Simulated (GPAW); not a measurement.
# GaP (P6_3mc) in GPAW: notebook, part 2 of 2

GPAW 26.7.0. Earlier steps stand in the parts before.

## 5. Band structure, vdW-DF, spin-orbit coupling, no magnetisation

Contents of run.py:

```python
import numpy as np
from ase.dft.bandgap import bandgap
from ase.io import read, write
from gpaw import GPAW, PW
from gpaw.spinorbit import soc_eigenstates

atoms = read('GaP.cif')

calc = GPAW(mode=PW(600),
            xc={'name': 'vdW-DF', 'backend': 'libvdwxc'},
            kpts={'size': (6, 6, 3), 'gamma': True},
            occupations={'name': 'fermi-dirac', 'width': 0.05},
            nbands=18,
            convergence={'density': 1e-05, 'energy': 1e-05},
            maxiter=150,
            txt='gpaw.txt')
atoms.calc = calc
energy = atoms.get_potential_energy()
forces = atoms.get_forces()
calc.write('gs.gpw')
write('result.traj', atoms)
print(f'Energy: {energy:.6f} eV')
print('Forces (eV/A):')
print(forces.round(4))
print('Fermi level:', round(calc.get_fermi_level(), 4), 'eV')
print(f'Gap: {bandgap(calc)[0]:.4f} eV, direct: {bandgap(calc, direct=True)[0]:.4f} eV')

path = atoms.cell.bandpath('GMKGALHA,LM,KH', npoints=100, eps=1e-4)
bs_calc = calc.fixed_density(kpts=path, symmetry='off', nbands=33,
                             convergence={'bands': 'CBM+6.0', 'eigenstates': 1e-6}, txt='bands.txt')
bs = bs_calc.band_structure()
bs.write('bs.json')
print(f'Gap on the path: {bandgap(bs_calc)[0]:.4f} eV')

soc = soc_eigenstates(bs_calc, theta=0, phi=0)
np.savetxt('soc_bands.dat', soc.eigenvalues(), fmt='%.4f')
mesh = soc_eigenstates('gs.gpw', theta=0, phi=0)
np.savetxt('soc_mesh.dat', mesh.eigenvalues(), fmt='%.4f')
print('Fermi level with spin-orbit coupling:', round(mesh.fermi_level, 4), 'eV')
```

Contents of GaP.cif:

```cif
data_GaP
_cell_length_a 3.84171888
_cell_length_b 3.84171888
_cell_length_c 6.33293273
_cell_angle_alpha 90.00000000
_cell_angle_beta 90.00000000
_cell_angle_gamma 120.00000000
_space_group_name_H-M_alt 'P6_3mc'
_space_group_name_Hall 'P 6c -2c'
_space_group_IT_number 186
loop_
_space_group_symop_operation_xyz
'x,y,z'
'x-y,x,z+1/2'
'-y,x-y,z'
'-x,-y,z+1/2'
'-x+y,-x,z'
'y,-x+y,z+1/2'
'y,x,z+1/2'
'x,x-y,z'
'x-y,-y,z+1/2'
'-y,-x,z'
'-x,-x+y,z+1/2'
'-x+y,y,z'
loop_
_atom_site_label
_atom_site_type_symbol
_atom_site_symmetry_multiplicity
_atom_site_Wyckoff_symbol
_atom_site_fract_x
_atom_site_fract_y
_atom_site_fract_z
_atom_site_occupancy
Ga1 Ga 2 b 0.3333333333 0.6666666667 0.0000544900 1
P1 P 2 b 0.3333333333 0.6666666667 0.3739455100 1
```

Potentials or basis: GPAW PAW data sets (gpaw-data 1.2.1), pw.

Launch:

```
> OMP_NUM_THREADS=1 python run.py
```

gpaw.txt:

```text
__  _  _
 | _ |_)|_||  |
 |__||  | ||/\| - 26.7.0

Input parameters:
  mode=PW(ecut=600.0),
  convergence={'density': 1e-05, 'energy': 1e-05},
  kpts=MonkhorstPack(size=(6, 6, 3), gamma=True),
  maxiter=150,
  nbands=18,
  occupations=Occupations(name='fermi-dirac', width=0.05),
  xc=XC(name='vdW-DF', backend='libvdwxc')

Diagonalizing LCAO Hamiltonian
Converting LCAO to pw mode

            P

            Ga
        P

        Ga

Atoms  # Å, Bohr magnetons
|   | symbol |         x |        y |        z |    initial magnetic moments |
|---|--------|-----------|----------|----------|-----------------------------|
| 0 |     Ga | -0.000000 | 2.218017 | 0.000345 | ( 0.0000,  0.0000,  0.0000) |
| 1 |     Ga |  1.920859 | 1.109009 | 3.166811 | ( 0.0000,  0.0000,  0.0000) |
| 2 |      P | -0.000000 | 2.218017 | 2.368172 | ( 0.0000,  0.0000,  0.0000) |
| 3 |      P |  1.920859 | 1.109009 | 5.534638 | ( 0.0000,  0.0000,  0.0000) |

Unit cell  # Å
| periodic |         x |        y |        z |  lengths |     angles |
|----------|-----------|----------|----------|----------|------------|
|      yes |  3.841719 | 0.000000 | 0.000000 | 3.841719 |  90.000000 |
|      yes | -1.920859 | 3.327026 | 0.000000 | 3.841719 |  90.000000 |
|      yes |  0.000000 | 0.000000 | 6.332933 | 6.332933 | 120.000000 |

Number of symmetries: 6
Symmetry operations  # r_c * U_cc + t_c -> r_c
|   | kind |            matrix            |
|---|------|------------------------------|
| 0 |  σ   |  1, 1, 0,  0,-1, 0,  0, 0, 1 |
| 1 |  E   |  1, 0, 0,  0, 1, 0,  0, 0, 1 |
| 2 |  C3  |  0, 1, 0, -1,-1, 0,  0, 0, 1 |
| 3 |  σ   |  0,-1, 0, -1, 0, 0,  0, 0, 1 |
| 4 |  σ   | -1, 0, 0,  1, 1, 0,  0, 0, 1 |
| 5 |  C3  | -1,-1, 0,  1, 0, 0,  0, 0, 1 |

BZ-sampling:
  Number of BZ points: 108
  Number of IBZ points: 17

  Monkhorst-Pack size: [6, 6, 3]
  Monkhorst-Pack shift: [0.08333333333333333, 0.08333333333333333, 0.0]

K-points  # in reciprocal-cell coordinates
|     |                                coordinates |     weight |
|-----|--------------------------------------------|------------|
|   0 | (  0.00000000,   0.00000000,   0.00000000) | 0.00925926 |
|   1 | (  0.00000000,   0.00000000,   0.33333333) | 0.01851852 |
|   2 | (  0.16666667,   0.00000000,  -0.33333333) | 0.05555556 |
|   3 | (  0.16666667,   0.00000000,   0.00000000) | 0.05555556 |
|   4 | (  0.16666667,   0.00000000,   0.33333333) | 0.05555556 |
|   5 | (  0.33333333,  -0.16666667,   0.00000000) | 0.05555556 |
|   6 | (  0.33333333,  -0.16666667,   0.33333333) | 0.11111111 |
|   7 | (  0.33333333,   0.00000000,  -0.33333333) | 0.05555556 |
|   8 | (  0.33333333,   0.00000000,   0.00000000) | 0.05555556 |
|   9 | (  0.33333333,   0.00000000,   0.33333333) | 0.05555556 |
| ... |                                            |            |
|  16 | (  0.50000000,   0.50000000,   0.33333333) | 0.05555556 |

Plane wave coefficients: 2743
Cutoff: 600.0 eV

Spin-components: 1 (collinear spins)
Bands:           18
Projectors:      20
Spin-degeneracy: 2
Datatype:        complex128

Parallelization:
  kpt:    1
  domain: 1
  band:   1

Density:
  Valence electrons: 16.0
  Components: 1
  Grid points: [24 24 36]
  Charge: 0.0  # |e|

Potential:
  Grid points: [24 24 36]

species:
  Ga:
    name:    Gallium
    Z:       31.0
    valence: 3
    core:    28
    charge:  0.0  # [|e|]
    compensation charges:
      type: gauss
      rc: 0.37  # [Å]
      lmax: 2
    cutoffs:
      filter: 2.06  # [Å]
      core: 4.17  # [Å]
    projectors
    | kind |    occ | energy [eV] | rcut [Å] |
    |------|--------|-------------|----------|
    |   4s |  2.000 |      -8.879 |    1.164 |
    |   4p |  1.000 |      -2.530 |    1.164 |
    |    s |        |      18.332 |    1.164 |
    |    p |        |      24.682 |    1.164 |
    |    d |        |       0.000 |    1.164 |

    Using partial waves for Ga as LCAO basis

  P:
    name:    Phosphorus
    Z:       15.0
    valence: 5
    core:    10
    charge:  0.0  # [|e|]
    compensation charges:
      type: gauss
      rc: 0.30  # [Å]
      lmax: 2
    cutoffs:
      filter: 1.69  # [Å]
      core: 1.81  # [Å]
    projectors
    | kind |    occ | energy [eV] | rcut [Å] |
    |------|--------|-------------|----------|
    |   3s |  2.000 |     -13.940 |    0.953 |
    |   3p |  3.000 |      -5.481 |    0.953 |
    |    s |        |      13.271 |    0.953 |
    |    p |        |      21.731 |    0.953 |
    |    d |        |       0.000 |    0.953 |

    Using partial waves for P as LCAO basis

Reference energy: -124388.969759  # eV

eigensolver:
  PPCG
  Converge bands: occupied
  niter=2

density mixing:
  MSR1-Mixer
  Pratt-step length: 0.05
  Maximum mixing coefficient: 0.75
  Old densities: 10
  SVD Regularization: 0.005
  Good broyden scale: 1.0
  Trust region scale: 1.0
  Backstep threshold: 4.0
  History deletion threshold: 6.0
  Fourier metric: weight=20.0, sigma=0.015

occupation numbers:
  Fermi-Dirac:
    width: 0.0500  # eV

poisson solver:
  ecut: 4800.0  # eV

xc functional:
  name: vdW-DF with libvdwxc
  Mode: serial
  Semilocal: GGA_X_PBE_R+LDA_C_PW with 2 nearest neighbor stencil
  Local blocksize: 48 x 48 x 72
  PAW datasets: revPBE

convergence criteria:
- Maximum integral of absolute [dens]ity change: 1e-05 electrons / valence electron
- Maximum [total energy] change in last 3 cyles: 1e-05 eV / valence electron
- Maximum integral of absolute [eigenst]ate change: 4e-08 eV^2 / valence electron
maximum number of iterations: 150

SCF iterations
|iter     | |      energy | eigst |  dens |
|---------|-|-------------|-------|-------|
|iter:   1| | -115.039726 | -0.26 |       |
|iter:   2| | -114.954450 | -2.25 | -0.81 |
|iter:   3| | -114.609435 | -1.64 | -0.85 |
|iter:   4| | -114.615648 | -3.18 | -1.47 |
|iter:   5| | -114.617012 | -4.23 | -1.97 |
|iter:   6| | -114.617144 | -5.22 | -2.77 |
|iter:   7| | -114.617151c| -6.37 | -3.48 |
|iter:   8| | -114.617150c| -7.17 | -3.76 |
|iter:   9| | -114.617150c| -8.08c| -4.20 |
|iter:  10| | -114.617150c| -8.74c| -5.37c|

Converged in 10 steps
Energy contributions relative to reference atoms: (reference = -124388.969759)

Energy contributions:
  Kinetic:          58.133373
  Coulomb:         -50.986658
  Zero:             -0.013891
  External:          0.000000
  Xc:             -121.749974
  Entropy:          -0.000000
  Spinorbit:         0.000000
  ----------------------------
  Free energy:    -114.617150
  Extrapolated:   -114.617150

dipole moment: (-0.000024, -0.000048, -12.708312)  # |e|*Ang

Fermi level: 5.868
Eigenvalues  # (at kpt = [0.000, 0.000, 0.000])
| band index |      eig [eV] | occ [0-2] |
|------------|---------------|-----------|
|          0 |        -7.420 |     2.000 |
|          1 |        -5.535 |     2.000 |
|          2 |        -1.537 |     2.000 |
|          3 |         3.879 |     2.000 |
|          4 |         3.879 |     2.000 |
|          5 |         4.911 |     2.000 |
[... 8 lines left out ...]
|         14 |        10.719 |     0.000 |
|         15 |        13.115 |     0.000 |
|        ... |               |           |
|         17 |        13.801 |     0.000 |

Gap: 1.542 eV
Transition (v -> c):
  (s=0, k=0, n=7, [0.00, 0.00, 0.00]) -> (s=0, k=0, n=8, [0.00, 0.00, 0.00])
No difference between direct/indirect transitions

Forces  # eV/Ang
|        x |       y |        z |
|----------|---------|----------|
|  0.00000 | 0.00000 |  0.03308 |  # Ga   0
| -0.00000 | 0.00000 |  0.03310 |  # Ga   1
|  0.00000 | 0.00000 | -0.03311 |  # P    2
| -0.00000 | 0.00000 | -0.03313 |  # P    3

# Writing to gs.gpw (mode='')
```

What came out:

| Item | Value |
| --- | --- |
| Free energy | -114.6172 eV |
| Largest force | 0.033 eV/Å |
| Band gap on the k mesh | 1.51 eV, direct |
| Band gap along the path | 1.51 eV, direct |

Forces in eV/Å, atoms in the order of the input:
```
Ga   0.000  0.000  0.033
Ga   0.000  0.000  0.033
P    0.000  0.000 -0.033
P    0.000  0.000 -0.033
```

Levels at the corners of the path, in eV from the valence-band top:
| point | band 14 | band 15 | band 16 | band 17 | band 18 | band 19 |
| --- | --- | --- | --- | --- | --- | --- |
| Γ | -0.05 | 0.00 | 0.00 | 1.51 | 1.51 | 1.96 |
| M | -2.43 | -1.21 | -1.21 | 1.67 | 1.67 | 2.99 |
| K | -3.06 | -2.84 | -2.84 | 2.36 | 2.36 | 4.99 |
| Γ | -0.05 | 0.00 | 0.00 | 1.51 | 1.51 | 1.96 |
| A | -0.68 | -0.68 | -0.68 | 2.28 | 2.28 | 2.28 |
| L | -2.08 | -2.08 | -2.08 | 1.81 | 1.81 | 1.81 |
| H | -1.74 | -1.73 | -1.73 | 2.60 | 2.60 | 2.62 |
| A | -0.68 | -0.68 | -0.68 | 2.28 | 2.28 | 2.28 |
| L | -2.08 | -2.08 | -2.08 | 1.81 | 1.81 | 1.81 |
| M | -2.43 | -1.21 | -1.21 | 1.67 | 1.67 | 2.99 |
| K | -3.06 | -2.84 | -2.84 | 2.36 | 2.36 | 4.99 |
| H | -1.74 | -1.73 | -1.73 | 2.60 | 2.60 | 2.62 |

Caveat: spin-orbit coupling was added after a scalar SCF, so levels and gaps hold it while energy, forces, pressure and moments don't; this program's spin-orbit splittings come out too wide for heavy elements; the PAW data sets were made with another functional, which shifts forces and pressure a little.

## 6. The reference run

An earlier run on the cell as given: functional PBE; potentials or basis GPAW PAW data sets (gpaw-data 1.2.1); cutoff 600 eV; basis pw; k mesh 8 × 8 × 4; occupations fermi-dirac, width 0.05 eV; no spin polarisation.

- Pressure: 4.5 GPa
- Largest force: 0.012 eV/Å
- Band gap on the k mesh: 1.41 eV, direct

## 7. The runs side by side

| task | level | spin | k mesh | band path | band points | spin axis theta (degrees) | spin axis phi (degrees) | gap on the mesh (eV) | pressure (GPa) | largest force (eV/Å) |
| --- | --- | --- | --- | --- | --- | --- | --- | --- | --- | --- |
| band structure | rSCAN | SOC, no magnetisation | 6 × 6 × 3 | GMKGALHA,LM,KH | 100 | 90 | 0 | 1.74 | 1.5 | 0.01 |
| band structure | vdW-DF2 | SOC, no magnetisation | 6 × 6 × 3 | GMKGALHA,LM,KH | 60 | 0 | 0 | 1.43 | - | 0.04 |
| band structure | optPBE-vdW | SOC, no magnetisation | 6 × 6 × 3 | GMKGALHA,LM,KH | 80 | 54.7 | 45 | 1.44 | - | 0.03 |
| band structure | vdW-DF | SOC, no magnetisation | 6 × 6 × 3 | GMKGALHA,LM,KH | 100 | 0 | 0 | 1.51 | - | 0.03 |
| single point | PBE | off | 8 × 8 × 4 | - | - | - | - | 1.41 | 4.5 | 0.01 |

Alike in all rows: potentials or basis GPAW PAW data sets (gpaw-data 1.2.1), pw; cell as given; cutoff (eV) 600; smearing fermi-dirac 0.05 eV.

Caveats: spin-orbit coupling was added after a scalar SCF, so levels and gaps hold it while energy, forces, pressure and moments don't (some runs); this program's spin-orbit splittings come out too wide for heavy elements (some runs); the PAW data sets were made with another functional, which shifts forces and pressure a little (some runs).

Absolute energies hang on the potentials; compare differences alone.
